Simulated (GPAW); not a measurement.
# HfCuSi2 (P4/nmm) in GPAW: settings compared

Aim: see how the results for HfCuSi2 move with the level of theory and the settings. Levels: PBEsol, PBEsol+U. Tasks: band structure.

Program: GPAW 26.7.0. These are calculated values, not measurements. Logs are shortened: lines on timing, memory, paths and dates and some standing lists are left out, and cuts for length are marked. The log counts tension as positive stress, the text compression.

## (1) The crystal as given

The structure is tetragonal, space group P4/nmm (No. 129). The conventional cell has a = 3.661 Å, b = 3.661 Å, c = 8.964 Å, α = 90.00°, β = 90.00°, γ = 90.00°. Hf (site symmetry 4mm) has 8 Si at 2.73 to 2.79 Å and 4 Cu at 3.01 Å as nearest neighbours. Around Cu (site symmetry -4m2) lie 4 Si at 2.38 Å and 4 Cu at 2.59 Å. Around Si (site symmetry 4mm) lie 4 Cu at 2.38 Å and 4 Hf at 2.73 Å. Around Si (site symmetry -4m2) lie 4 Si at 2.59 Å and 4 Hf at 2.79 Å.

The cell comes from a database or a generator and needn't be the stable form of this composition.

## (2) Band structure, PBEsol

run.py

```python
from ase import Atoms
from ase.dft.bandgap import bandgap
from ase.io import write
from ase.units import GPa
from gpaw import GPAW, PW, setup_paths

setup_paths.insert(0, '.')

atoms = Atoms(['Hf', 'Hf', 'Cu', 'Cu', 'Si', 'Si', 'Si', 'Si'],
              cell=[[3.66137595, 0.0, 0.0],
                    [0.0, 3.66137595, 0.0],
                    [0.0, 0.0, 8.96352592]],
              scaled_positions=[[0.5, 0.0, 0.73414502],
                                [0.0, 0.5, 0.26585498],
                                [0.5, 0.5, 0.0],
                                [0.0, 0.0, 0.0],
                                [0.0, 0.5, 0.82982021],
                                [0.5, 0.0, 0.17017979],
                                [0.0, 0.0, 0.5],
                                [0.5, 0.5, 0.5]],
              pbc=True)

calc = GPAW(mode=PW(600),
            xc='PBEsol',
            kpts={'size': (5, 5, 3), 'gamma': True},
            occupations={'name': 'fermi-dirac', 'width': 0.05},
            nbands=57,
            convergence={'density': 1e-05, 'energy': 1e-05},
            maxiter=150,
            txt='gpaw.txt')
atoms.calc = calc
energy = atoms.get_potential_energy()
forces = atoms.get_forces()
stress = atoms.get_stress()
calc.write('gs.gpw')
write('result.traj', atoms)
print(f'Energy: {energy:.6f} eV')
print('Forces (eV/A):')
print(forces.round(4))
print('Stress (GPa):', (stress / GPa).round(3))
print('Fermi level:', round(calc.get_fermi_level(), 4), 'eV')
print(f'Gap: {bandgap(calc)[0]:.4f} eV, direct: {bandgap(calc, direct=True)[0]:.4f} eV')

path = atoms.cell.bandpath('GXMGZRAZ,XR,MA', npoints=80, eps=1e-4)
bs_calc = calc.fixed_density(kpts=path, symmetry='off', nbands=84,
                             convergence={'bands': 'CBM+6.0', 'eigenstates': 1e-6}, txt='bands.txt')
bs = bs_calc.band_structure()
bs.write('bs.json')
print(f'Gap on the path: {bandgap(bs_calc)[0]:.4f} eV')
```

Potentials or basis: PAW data sets generated in the run's folder for this functional, pw.

Command:

```
gpaw-setup -f PBEsol Cu Hf Si
OMP_NUM_THREADS=1 python run.py
```

gpaw.txt:

```text
__  _  _
 | _ |_)|_||  |
 |__||  | ||/\| - 26.7.0

Input parameters:
  mode=PW(ecut=600.0),
  convergence={'density': 1e-05, 'energy': 1e-05},
  kpts=MonkhorstPack(size=(5, 5, 3), gamma=True),
  maxiter=150,
  nbands=57,
  occupations=Occupations(name='fermi-dirac', width=0.05),
  xc=XC(name='PBEsol')

Diagonalizing LCAO Hamiltonian
Converting LCAO to pw mode
   .--------.
  /|        |
 * |        |
 |Si        |
 | |        |
 | | Hf     |
 | |  Si    |
 Si|        |
 | |        |
 |Hf        |
 | |        |
 | .-Si-----.
 |/   Cu   /
 Cu-------*

Atoms  # Å, Bohr magnetons
|   | symbol |        x |        y |        z |    initial magnetic moments |
|---|--------|----------|----------|----------|-----------------------------|
| 0 |     Hf | 1.830688 | 0.000000 | 6.580528 | ( 0.0000,  0.0000,  0.0000) |
| 1 |     Hf | 0.000000 | 1.830688 | 2.382998 | ( 0.0000,  0.0000,  0.0000) |
| 2 |     Cu | 1.830688 | 1.830688 | 0.000000 | ( 0.0000,  0.0000,  0.0000) |
| 3 |     Cu | 0.000000 | 0.000000 | 0.000000 | ( 0.0000,  0.0000,  0.0000) |
| 4 |     Si | 0.000000 | 1.830688 | 7.438115 | ( 0.0000,  0.0000,  0.0000) |
| 5 |     Si | 1.830688 | 0.000000 | 1.525411 | ( 0.0000,  0.0000,  0.0000) |
| 6 |     Si | 0.000000 | 0.000000 | 4.481763 | ( 0.0000,  0.0000,  0.0000) |
| 7 |     Si | 1.830688 | 1.830688 | 4.481763 | ( 0.0000,  0.0000,  0.0000) |

Unit cell  # Å
| periodic |        x |        y |        z |  lengths |    angles |
|----------|----------|----------|----------|----------|-----------|
|      yes | 3.661376 | 0.000000 | 0.000000 | 3.661376 | 90.000000 |
|      yes | 0.000000 | 3.661376 | 0.000000 | 3.661376 | 90.000000 |
|      yes | 0.000000 | 0.000000 | 8.963526 | 8.963526 | 90.000000 |

Number of symmetries: 8
Symmetry operations  # r_c * U_cc + t_c -> r_c
|   | kind |            matrix            |
|---|------|------------------------------|
| 0 |  E   |  1, 0, 0,  0, 1, 0,  0, 0, 1 |
| 1 |  σ   |  1, 0, 0,  0,-1, 0,  0, 0, 1 |
| 2 |  C2  |  0, 1, 0,  1, 0, 0,  0, 0,-1 |
| 3 |  S4  |  0, 1, 0, -1, 0, 0,  0, 0,-1 |
| 4 |  S4  |  0,-1, 0,  1, 0, 0,  0, 0,-1 |
| 5 |  C2  |  0,-1, 0, -1, 0, 0,  0, 0,-1 |
| 6 |  σ   | -1, 0, 0,  0, 1, 0,  0, 0, 1 |
| 7 |  C2  | -1, 0, 0,  0,-1, 0,  0, 0, 1 |

BZ-sampling:
  Number of BZ points: 75
  Number of IBZ points: 12

  Monkhorst-Pack size: [5, 5, 3]
  Monkhorst-Pack shift: [0, 0, 0]

K-points  # in reciprocal-cell coordinates
|     |                                coordinates |     weight |
|-----|--------------------------------------------|------------|
|   0 | (  0.00000000,   0.00000000,   0.00000000) | 0.01333333 |
|   1 | (  0.00000000,   0.00000000,   0.33333333) | 0.02666667 |
|   2 | (  0.20000000,   0.00000000,   0.00000000) | 0.05333333 |
|   3 | (  0.20000000,   0.00000000,   0.33333333) | 0.10666667 |
|   4 | (  0.20000000,   0.20000000,   0.00000000) | 0.05333333 |
|   5 | (  0.20000000,   0.20000000,   0.33333333) | 0.10666667 |
|   6 | (  0.40000000,   0.00000000,   0.00000000) | 0.05333333 |
|   7 | (  0.40000000,   0.00000000,   0.33333333) | 0.10666667 |
|   8 | (  0.40000000,   0.20000000,   0.00000000) | 0.10666667 |
|   9 | (  0.40000000,   0.20000000,   0.33333333) | 0.21333333 |
| ... |                                            |            |
|  11 | (  0.40000000,   0.40000000,   0.33333333) | 0.10666667 |

Plane wave coefficients: 4035
Cutoff: 600.0 eV

Spin-components: 1 (collinear spins)
Bands:           57
Projectors:      44
Spin-degeneracy: 2
Datatype:        complex128

Parallelization:
  kpt:    1
  domain: 1
  band:   1

Density:
  Valence electrons: 62.0
  Components: 1
  Grid points: [21 21 54]
  Charge: 0.0  # |e|

Potential:
  Grid points: [21 21 54]

species:
  Hf:
    name:    Hafnium
    Z:       72.0
    valence: 12
    core:    60
    charge:  0.0  # [|e|]
    compensation charges:
      type: gauss
      rc: 0.41  # [Å]
      lmax: 2
    cutoffs:
      filter: 2.36  # [Å]
      core: 4.02  # [Å]
    projectors
    | kind |    occ | energy [eV] | rcut [Å] |
    |------|--------|-------------|----------|
    |   5s |  2.000 |     -66.855 |    1.397 |
    |   6s |  2.000 |      -5.120 |    1.397 |
    |   5p |  6.000 |     -35.615 |    1.307 |
    |   6p |  0.000 |      -1.375 |    1.307 |
    |   5d |  2.000 |      -2.724 |    1.334 |
    |    d |        |      24.487 |    1.334 |

    Using partial waves for Hf as LCAO basis

  Cu:
    name:    Copper
    Z:       29.0
    valence: 11
    core:    18
    charge:  0.0  # [|e|]
    compensation charges:
      type: gauss
      rc: 0.33  # [Å]
      lmax: 2
    cutoffs:
      filter: 2.06  # [Å]
      core: 2.43  # [Å]
    projectors
    | kind |    occ | energy [eV] | rcut [Å] |
    |------|--------|-------------|----------|
    |   4s |  1.000 |      -4.607 |    1.164 |
    |   4p |  0.000 |      -0.637 |    1.164 |
    |   3d | 10.000 |      -5.060 |    1.058 |
    |    s |        |      22.604 |    1.164 |
    |    p |        |      26.574 |    1.164 |
    |    d |        |      22.151 |    1.058 |

    Using partial waves for Cu as LCAO basis

  Si:
    name:    Silicon
    Z:       14.0
    valence: 4
    core:    10
    charge:  0.0  # [|e|]
    compensation charges:
      type: gauss
      rc: 0.33  # [Å]
      lmax: 2
    cutoffs:
      filter: 1.86  # [Å]
      core: 2.06  # [Å]
    projectors
    | kind |    occ | energy [eV] | rcut [Å] |
    |------|--------|-------------|----------|
    |   3s |  2.000 |     -10.768 |    1.058 |
    |   3p |  2.000 |      -4.057 |    1.058 |
    |    s |        |      16.444 |    1.058 |
    |    p |        |      23.155 |    1.058 |
    |    d |        |       0.000 |    1.058 |

    Using partial waves for Si as LCAO basis

Reference energy: -940980.498456  # eV

eigensolver:
[... 26 lines left out ...]
convergence criteria:
- Maximum integral of absolute [dens]ity change: 1e-05 electrons / valence electron
- Maximum [total energy] change in last 3 cyles: 1e-05 eV / valence electron
- Maximum integral of absolute [eigenst]ate change: 4e-08 eV^2 / valence electron
maximum number of iterations: 150

SCF iterations
|iter     | |      energy | eigst |  dens |
|---------|-|-------------|-------|-------|
|iter:   1| |  -59.131333 | +0.51 |       |
|iter:   2| |  -53.553636 | -0.98 | -0.88 |
|iter:   3| |  -52.579800 | -1.93 | -1.11 |
|iter:   4| |  -52.020810 | -1.70 | -1.24 |
|iter:   5| |  -51.980805 | -3.00 | -1.54 |
|iter:   6| |  -51.965960 | -2.87 | -1.69 |
|iter:   7| |  -51.969068 | -3.28 | -2.08 |
|iter:   8| |  -51.967976 | -4.59 | -2.71 |
|iter:   9| |  -51.967836 | -5.04 | -3.13 |
|iter:  10| |  -51.967815c| -6.06 | -3.73 |
|iter:  11| |  -51.967811c| -7.14 | -3.94 |
|iter:  12| |  -51.967810c| -7.75c| -4.29 |
|iter:  13| |  -51.967810c| -8.22c| -4.97 |
|iter:  14| |  -51.967810c| -8.85c| -5.53c|

Converged in 14 steps
Energy contributions relative to reference atoms: (reference = -940980.498456)

Energy contributions:
  Kinetic:           8.000235
  Coulomb:          -7.207985
  Zero:             -0.887908
  External:          0.000000
  Xc:              -51.859010
  Entropy:          -0.026286
  Spinorbit:         0.000000
  ----------------------------
  Free energy:     -51.980953
  Extrapolated:    -51.967810

dipole moment: (-37.275607, -37.275607, -39.535006)  # |e|*Ang

Fermi level: 9.357
Eigenvalues  # (at kpt = [0.000, 0.000, 0.000])
| band index |      eig [eV] | occ [0-2] |
|------------|---------------|-----------|
|          0 |       -51.913 |     2.000 |
|        ... |               |           |
|         22 |         6.926 |     2.000 |
|         23 |         6.972 |     2.000 |
|         24 |         6.972 |     2.000 |
|         25 |         7.112 |     2.000 |
|         26 |         7.585 |     2.000 |
|         27 |         8.349 |     2.000 |
[... 8 lines left out ...]
|         36 |        12.118 |     0.000 |
|         37 |        12.774 |     0.000 |
|        ... |               |           |
|         56 |        22.853 |     0.000 |

No gap
No difference between direct/indirect transitions

Forces  # eV/Ang
|        x |       y |        z |
|----------|---------|----------|
|  0.00000 | 0.00000 |  0.10703 |  # Hf   0
|  0.00000 | 0.00000 | -0.10703 |  # Hf   1
|  0.00000 | 0.00000 |  0.00000 |  # Cu   2
|  0.00000 | 0.00000 |  0.00000 |  # Cu   3
|  0.00000 | 0.00000 | -0.28484 |  # Si   4
|  0.00000 | 0.00000 |  0.28484 |  # Si   5
| -0.00000 | 0.00000 |  0.00000 |  # Si   6
|  0.00000 | 0.00000 |  0.00000 |  # Si   7

Stress tensor  # eV/Ang^3
|         x |        y |         z |
|-----------|----------|-----------|
|  0.003274 | 0.000000 | -0.000000 |
|  0.000000 | 0.003274 |  0.000000 |
| -0.000000 | 0.000000 |  0.007209 |

# Writing to gs.gpw (mode='')
```

Run time: 5 min. Hardware: 1 thread of Intel Xeon Platinum 8488C (Sapphire Rapids), shared host; peak memory 0.84 GiB.

Results:

| Quantity | Value |
| --- | --- |
| Free energy | -51.9810 eV |
| Pressure | -0.7 GPa |
| Largest force | 0.285 eV/Å |
| Band gap along the path | none (metal or under the smearing width) |

Forces on the atoms (eV/Å):
```
Hf   0.000  0.000  0.107
Hf   0.000  0.000 -0.107
Cu   0.000  0.000  0.000
Cu   0.000  0.000  0.000
Si   0.000  0.000 -0.285
Si   0.000  0.000  0.285
Si   0.000  0.000  0.000
Si   0.000  0.000  0.000
```

Stress tensor (GPa, compression positive):
```
-0.52  0.00  0.00
 0.00 -0.52  0.00
 0.00  0.00 -1.16
```

Levels at the corners of the path, in eV from the Fermi level:
```csv
point,band 28,band 29,band 30,band 31,band 32,band 33,band 34,band 35
Γ,-1.01,-1.01,-0.73,1.41,1.41,1.43,2.42,2.52
X,-1.19,-0.96,-0.96,0.08,0.08,1.36,1.36,3.64
M,-2.84,-1.68,-1.68,-1.59,-1.59,3.55,3.55,3.84
Γ,-1.01,-1.01,-0.73,1.41,1.41,1.43,2.42,2.52
Z,-1.24,-1.23,-1.23,1.25,1.78,1.78,2.29,2.37
R,-1.09,-0.34,-0.34,0.41,0.41,1.94,1.94,2.89
A,-2.21,-1.70,-1.70,-1.58,-1.58,1.97,1.97,3.88
Z,-1.24,-1.23,-1.23,1.25,1.78,1.78,2.29,2.37
X,-1.19,-0.96,-0.96,0.08,0.08,1.36,1.36,3.64
R,-1.09,-0.34,-0.34,0.41,0.41,1.94,1.94,2.89
M,-2.84,-1.68,-1.68,-1.59,-1.59,3.55,3.55,3.84
A,-2.21,-1.70,-1.70,-1.58,-1.58,1.97,1.97,3.88
```

Caveat: with these Cu and Au data sets, volumes or pressures lay over 1.5 % or 2 GPa off other programs in two to four cells of ten; spin-orbit coupling is left out, which moves the levels of the heavy elements.

## (3) Band structure, PBEsol+U

Changes to run.py since step 2:

```diff
@@ -26,2 +26,3 @@
             occupations={'name': 'fermi-dirac', 'width': 0.05},
+            setups={'Cu': ':d,1.0'},
             nbands=57,
```

Potentials or basis: PAW data sets generated in the run's folder for this functional, pw.

Command:

```
gpaw-setup -f PBEsol Cu Hf Si
OMP_NUM_THREADS=1 python run.py
```

Run time: 5 min. Hardware: 1 thread of Intel Xeon Platinum 8488C (Sapphire Rapids), shared host; peak memory 0.84 GiB.

Results (log left out):

```
Free energy             : -51.6928 eV
Pressure                : -0.7 GPa
Largest force           : 0.294 eV/Å
Band gap along the path : none (metal or under the smearing width)
```

Forces in eV/Å, atoms in the order of the input:
```
Hf   0.000  0.000  0.102
Hf   0.000  0.000 -0.102
Cu   0.000  0.000  0.000
Cu   0.000  0.000  0.000
Si   0.000  0.000 -0.294
Si   0.000  0.000  0.294
Si   0.000  0.000  0.000
Si   0.000  0.000  0.000
```

Stress tensor (GPa, compression positive):
```
-0.54  0.00  0.00
 0.00 -0.54  0.00
 0.00  0.00 -1.11
```

Levels at the corners of the path, in eV from the Fermi level:
| point | band 29 | band 30 | band 31 | band 32 | band 33 | band 34 |
| --- | --- | --- | --- | --- | --- | --- |
| Γ | -0.97 | -0.72 | 1.40 | 1.40 | 1.44 | 2.43 |
| X | -0.96 | -0.96 | 0.09 | 0.09 | 1.37 | 1.37 |
| M | -1.71 | -1.71 | -1.67 | -1.67 | 3.55 | 3.55 |
| Γ | -0.97 | -0.72 | 1.40 | 1.40 | 1.44 | 2.43 |
| Z | -1.19 | -1.19 | 1.27 | 1.78 | 1.78 | 2.30 |
| R | -0.35 | -0.35 | 0.41 | 0.41 | 1.96 | 1.96 |
| A | -1.72 | -1.72 | -1.66 | -1.66 | 1.96 | 1.96 |
| Z | -1.19 | -1.19 | 1.27 | 1.78 | 1.78 | 2.30 |
| X | -0.96 | -0.96 | 0.09 | 0.09 | 1.37 | 1.37 |
| R | -0.35 | -0.35 | 0.41 | 0.41 | 1.96 | 1.96 |
| M | -1.71 | -1.71 | -1.67 | -1.67 | 3.55 | 3.55 |
| A | -1.72 | -1.72 | -1.66 | -1.66 | 1.96 | 1.96 |

Caveat: with these Cu and Au data sets, volumes or pressures lay over 1.5 % or 2 GPa off other programs in two to four cells of ten; spin-orbit coupling is left out, which moves the levels of the heavy elements; U without spin polarisation on a metal has little footing; the U is typed as a test and isn't derived for this compound.

## (4) Band structure, PBEsol+U

Changes to run.py since step 3:

```diff
@@ -26,3 +26,3 @@
             occupations={'name': 'fermi-dirac', 'width': 0.05},
-            setups={'Cu': ':d,1.0'},
+            setups={'Cu': ':d,2.0'},
             nbands=57,
```

Command:

```
gpaw-setup -f PBEsol Cu Hf Si
OMP_NUM_THREADS=1 python run.py
```

It took 4.8 min on 1 thread of Intel Xeon Platinum 8488C (Sapphire Rapids), shared host; peak memory 0.84 GiB.

It converged, with:

| Property | Result |
| --- | --- |
| Free energy | -51.4334 eV |
| Pressure | -0.7 GPa |
| Largest force | 0.306 eV/Å |
| Band gap along the path | none (metal or under the smearing width) |

Forces on the atoms (eV/Å):
```
Hf   0.000  0.000  0.097
Hf   0.000  0.000 -0.097
Cu   0.000  0.000  0.000
Cu   0.000  0.000  0.000
Si   0.000  0.000 -0.306
Si   0.000  0.000  0.306
Si   0.000  0.000  0.000
Si   0.000  0.000  0.000
```

Stress tensor (GPa, compression positive):
```
-0.55  0.00  0.00
 0.00 -0.55  0.00
 0.00  0.00 -1.06
```

Levels at the corners of the path, in eV from the Fermi level:
| point | band 27 | band 28 | band 29 | band 30 | band 31 | band 32 | band 33 | band 34 | band 35 | band 36 |
| --- | --- | --- | --- | --- | --- | --- | --- | --- | --- | --- |
| Γ | -1.74 | -0.93 | -0.93 | -0.71 | 1.40 | 1.40 | 1.45 | 2.44 | 2.54 | 2.78 |
| X | -1.20 | -1.20 | -0.97 | -0.97 | 0.09 | 0.09 | 1.38 | 1.38 | 3.67 | 3.67 |
| M | -2.81 | -2.81 | -1.82 | -1.82 | -1.66 | -1.66 | 3.56 | 3.56 | 3.89 | 3.89 |
| Γ | -1.74 | -0.93 | -0.93 | -0.71 | 1.40 | 1.40 | 1.45 | 2.44 | 2.54 | 2.78 |
| Z | -1.33 | -1.29 | -1.15 | -1.15 | 1.29 | 1.77 | 1.77 | 2.31 | 2.39 | 2.59 |
| R | -1.10 | -1.10 | -0.35 | -0.35 | 0.41 | 0.41 | 1.97 | 1.97 | 2.93 | 2.93 |
| A | -2.13 | -2.13 | -1.83 | -1.83 | -1.67 | -1.67 | 1.96 | 1.96 | 3.90 | 3.90 |
| Z | -1.33 | -1.29 | -1.15 | -1.15 | 1.29 | 1.77 | 1.77 | 2.31 | 2.39 | 2.59 |
| X | -1.20 | -1.20 | -0.97 | -0.97 | 0.09 | 0.09 | 1.38 | 1.38 | 3.67 | 3.67 |
| R | -1.10 | -1.10 | -0.35 | -0.35 | 0.41 | 0.41 | 1.97 | 1.97 | 2.93 | 2.93 |
| M | -2.81 | -2.81 | -1.82 | -1.82 | -1.66 | -1.66 | 3.56 | 3.56 | 3.89 | 3.89 |
| A | -2.13 | -2.13 | -1.83 | -1.83 | -1.67 | -1.67 | 1.96 | 1.96 | 3.90 | 3.90 |

Caveat: with these Cu and Au data sets, volumes or pressures lay over 1.5 % or 2 GPa off other programs in two to four cells of ten; spin-orbit coupling is left out, which moves the levels of the heavy elements; U without spin polarisation on a metal has little footing; the U is typed as a test and isn't derived for this compound.

## (5) Band structure, PBEsol+U

Changes to run.py since step 4:

```diff
@@ -26,3 +26,3 @@
             occupations={'name': 'fermi-dirac', 'width': 0.05},
-            setups={'Cu': ':d,2.0'},
+            setups={'Cu': ':d,3.0'},
             nbands=57,
```

Command:

```
gpaw-setup -f PBEsol Cu Hf Si
OMP_NUM_THREADS=1 python run.py
```

Wall time 4.4 min (1 thread of Intel Xeon Platinum 8488C (Sapphire Rapids), shared host); peak memory 0.84 GiB.

It converged, with:

```
Free energy             : -51.2027 eV
Pressure                : -0.7 GPa
Largest force           : 0.320 eV/Å
Band gap along the path : none (metal or under the smearing width)
```

Forces in eV/Å, atoms in the order of the input:
```
Hf   0.000  0.000  0.091
Hf   0.000  0.000 -0.091
Cu   0.000  0.000  0.000
Cu   0.000  0.000  0.000
Si   0.000  0.000 -0.320
Si   0.000  0.000  0.320
Si   0.000  0.000  0.000
Si   0.000  0.000  0.000
```

Stress tensor (GPa, compression positive):
```
-0.55  0.00  0.00
 0.00 -0.55  0.00
 0.00  0.00 -0.99
```

Levels at the corners of the path, in eV from the Fermi level:
| point | band 29 | band 30 | band 31 | band 32 | band 33 | band 34 |
| --- | --- | --- | --- | --- | --- | --- |
| Γ | -0.90 | -0.69 | 1.39 | 1.39 | 1.45 | 2.45 |
| X | -0.97 | -0.97 | 0.10 | 0.10 | 1.39 | 1.39 |
| M | -1.94 | -1.94 | -1.66 | -1.66 | 3.56 | 3.56 |
| Γ | -0.90 | -0.69 | 1.39 | 1.39 | 1.45 | 2.45 |
| Z | -1.11 | -1.11 | 1.31 | 1.76 | 1.76 | 2.31 |
| R | -0.35 | -0.35 | 0.41 | 0.41 | 1.98 | 1.98 |
| A | -1.94 | -1.94 | -1.66 | -1.66 | 1.95 | 1.95 |
| Z | -1.11 | -1.11 | 1.31 | 1.76 | 1.76 | 2.31 |
| X | -0.97 | -0.97 | 0.10 | 0.10 | 1.39 | 1.39 |
| R | -0.35 | -0.35 | 0.41 | 0.41 | 1.98 | 1.98 |
| M | -1.94 | -1.94 | -1.66 | -1.66 | 3.56 | 3.56 |
| A | -1.94 | -1.94 | -1.66 | -1.66 | 1.95 | 1.95 |

Caveat: with these Cu and Au data sets, volumes or pressures lay over 1.5 % or 2 GPa off other programs in two to four cells of ten; spin-orbit coupling is left out, which moves the levels of the heavy elements; U without spin polarisation on a metal has little footing; the U is typed as a test and isn't derived for this compound.

## (6) Overview

```tsv
level	U	pressure (GPa)	largest force (eV/Å)
PBEsol	-	-0.7	0.28
PBEsol+U	Cu d U = 1 eV	-0.7	0.29
PBEsol+U	Cu d U = 2 eV	-0.7	0.31
PBEsol+U	Cu d U = 3 eV	-0.7	0.32
```

Alike in all rows: task band structure; potentials or basis PAW data sets generated in the run's folder for this functional, pw; no spin polarisation; cell as given; k mesh 5 × 5 × 3; cutoff (eV) 600; smearing fermi-dirac 0.05 eV.

Caveats: with these Cu and Au data sets, volumes or pressures lay over 1.5 % or 2 GPa off other programs in two to four cells of ten; spin-orbit coupling is left out, which moves the levels of the heavy elements; U without spin polarisation on a metal has little footing (some runs); the U is typed as a test and isn't derived for this compound (some runs).

Total energies depend on the potentials used, so only differences within one code and one set of settings carry meaning.
